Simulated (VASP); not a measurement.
TlCl:

```xyz
2
Lattice="3.8340 0.0000 0.0000 0.0000 3.8340 0.0000 0.0000 0.0000 3.8340" Properties=species:S:1:pos:R:3 pbc="T T T"
Tl    0.0000    0.0000    0.0000
Cl    1.9170    1.9170    1.9170
```

Program: VASP 6.6.1. Alike in all runs: potentials or basis VASP PAW PBE potentials, release 64 (Tl_d, Cl); cell as given; cutoff (eV) 520. Hardware: 1 thread of Intel(R) Xeon(R) Platinum 8559C (Emerald Rapids), with other jobs on the host.

Task: Order these runs on this cell by their wall time, lowest first.
A. task band structure; level r2SCAN; spin off; k mesh 7 × 7 × 7; smearing fermi-dirac 0.05 eV
B. task band structure; level r2SCAN; spin SOC, no magnetisation; k mesh 5 × 5 × 5; smearing fermi-dirac 0.05 eV
C. task single point; level PBE; spin off; k mesh 7 × 7 × 7; smearing gaussian 0.012 eV

Result: C (7.9 s), A (110 s), B (510 s).
